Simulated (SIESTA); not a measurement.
## BeSe under changes of volume

One of the cells (16.290 Å³/atom); the others are scaled copies at fixed shape and fractional positions:

```
CELL_PARAMETERS angstrom
0.00000 2.53500 2.53500
2.53500 0.00000 2.53500
2.53500 2.53500 0.00000
ATOMIC_POSITIONS crystal
Se 0.75000 0.75000 0.75000
Be 0.00000 0.00000 0.00000
```

```yaml
Program: SIESTA 5.4.2
Functional: PBEsol
Potentials_or_basis: PseudoDojo 0.4 standard (PBEsol files)
Basis: DZP (energy shift 0.003 Ry; two zetas on semicore shells)
Grid_cutoff: 800 Ry
Energy_shift: 0.003 Ry
k_mesh: 9 × 9 × 9
Occupations: fermi-dirac, width 0.05 eV
Spin: no spin polarisation
```

| volume (Å³/atom) | energy over the lowest point (meV/atom) | pressure (GPa) | gap on the mesh (eV) |
| --- | --- | --- | --- |
| 15.313 | 51.88 | 11.0 | 2.60 |
| 15.639 | 31.98 | 8.6 | 2.64 |
| 15.965 | 17.25 | 5.9 | 2.68 |
| 16.290 | 7.75 | 3.6 | 2.72 |
| 16.616 | 2.85 | 2.1 | 2.76 |
| 16.942 | 0.00 | 0.7 | 2.79 |
| 17.268 | ? | ? | ? |

Problem. What does the run at 17.268 Å³/atom give?

Solution. Energy over the lowest point 0.20 meV/atom; pressure -1.0 GPa; gap on the mesh 2.82 eV.

Worked out: A Birch-Murnaghan fit of order 3 (a polynomial in V^(-2/3)) to the other rows has its minimum at 17.09 Å³/atom, just outside them, with B0 = V·E''(V) = 56 GPa (rough, since the energies scatter). It gives 0.21 meV/atom at 17.268 Å³/atom, against the run's 0.20, and -dE/dV = -0.5 GPa, against -1.0. A straight line through the other rows of the gap, of slope 1.91 eV per unit of ln V, extrapolates to 2.83 eV, against the run's 2.82.

Energies are extrapolated to zero smearing.

Caveats: short orbitals over semicore shells can move pressures by several GPa; an odd mesh through Γ misses points on the zone boundary, where band edges often lie; the basis of atomic orbitals isn't converged, which shifts pressures, moduli and gaps. Spin-orbit coupling on Se is left out.

Timing: 7 timed runs behind this (PBEsol single point; inputs of 2 atoms) needed 32 to 36 s of wall time each (median 34 s), on one thread of Arm Neoverse V1. Launch command of the longest: `siesta < BeSe.fdf > BeSe.out 2>&1`. The hosts were shared with other jobs, which can slow a run.
